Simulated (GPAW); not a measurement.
Set up this calculation in GPAW 26.7.0, as an ASE script.

```
Task                : equation of state
Functional          : rSCAN
Potentials or basis : GPAW PAW data sets (gpaw-data 1.2.1)
Cutoff              : 600 eV
Basis               : pw
k mesh              : 4 × 4 × 4
Occupations         : fermi-dirac, width 0.05 eV
Spin                : no spin polarisation
Maxiter             : 150
Eos scales          : [0.94, 0.96, 0.98, 1.0, 1.02, 1.04, 1.06]
```

The structure of SrIr2 lies in SrIr2.cif:

```cif
data_SrIr2
_cell_length_a 5.44472222
_cell_length_b 5.44472222
_cell_length_c 5.44472222
_cell_angle_alpha 60.00000000
_cell_angle_beta 60.00000000
_cell_angle_gamma 60.00000000
_space_group_name_H-M_alt 'P1'
_space_group_name_Hall 'P 1'
_space_group_IT_number 1
loop_
_space_group_symop_operation_xyz
'x,y,z'
loop_
_atom_site_label
_atom_site_type_symbol
_atom_site_symmetry_multiplicity
_atom_site_Wyckoff_symbol
_atom_site_fract_x
_atom_site_fract_y
_atom_site_fract_z
_atom_site_occupancy
Ir1 Ir 1 a 0.1250000000 0.6250000000 0.1250000000 1
Ir2 Ir 1 a 0.1250000000 0.1250000000 0.6250000000 1
Ir3 Ir 1 a 0.6250000000 0.1250000000 0.1250000000 1
Ir4 Ir 1 a 0.1250000000 0.1250000000 0.1250000000 1
Sr1 Sr 1 a 0.7500000000 0.7500000000 0.7500000000 1
Sr2 Sr 1 a 0.5000000000 0.5000000000 0.5000000000 1
```

These files were run (other wordings do the same):

run.py

```python
from ase.eos import EquationOfState
from ase.io import Trajectory, read
from ase.units import GPa
from gpaw import GPAW, PW

atoms = read('SrIr2.cif')

traj = Trajectory('eos.traj', 'w')
volumes, energies = [], []
for x in [0.94, 0.96, 0.98, 1.0, 1.02, 1.04, 1.06]:
    a = atoms.copy()
    a.set_cell(atoms.cell * x**(1 / 3), scale_atoms=True)
    calc = GPAW(mode=PW(600),
                xc='MGGA_X_RSCAN+MGGA_C_RSCAN',
                kpts={'size': (4, 4, 4), 'gamma': True},
                occupations={'name': 'fermi-dirac', 'width': 0.05},
                nbands=66,
                convergence={'density': 1e-05, 'energy': 1e-05},
                maxiter=150,
                txt=f'eos-{x:.2f}.txt')
    a.calc = calc
    energies.append(a.get_potential_energy(force_consistent=True))
    volumes.append(a.get_volume())
    p = -a.get_stress()[:3].mean() / GPa
    calc.write(f'eos-{x:.2f}.gpw')
    traj.write(a)
    print(f'{x:.2f} {volumes[-1]:10.4f} A^3 {energies[-1]:14.6f} eV {p:9.3f} GPa', flush=True)

v0, e0, B = EquationOfState(volumes, energies, eos='birchmurnaghan').fit()
print(f'V0 = {v0:.4f} A^3, E0 = {e0:.6f} eV, B0 = {B / GPa:.2f} GPa')
```

Potentials or basis: GPAW PAW data sets (gpaw-data 1.2.1), pw.

The run is started by

```bash
$ OMP_NUM_THREADS=1 python run.py
```

It gave:

```yaml
Equilibrium_volume: "19.06 Å³/atom (rough: see the caveat)"
Bulk_modulus: 159 GPa (rough)
```

Caveat: the PAW data sets were made with another functional, which shifts forces and pressure a little.

Run time: 28 min on 1 thread of Arm Neoverse N1, with other jobs on the host, peak memory 1.4 GiB.
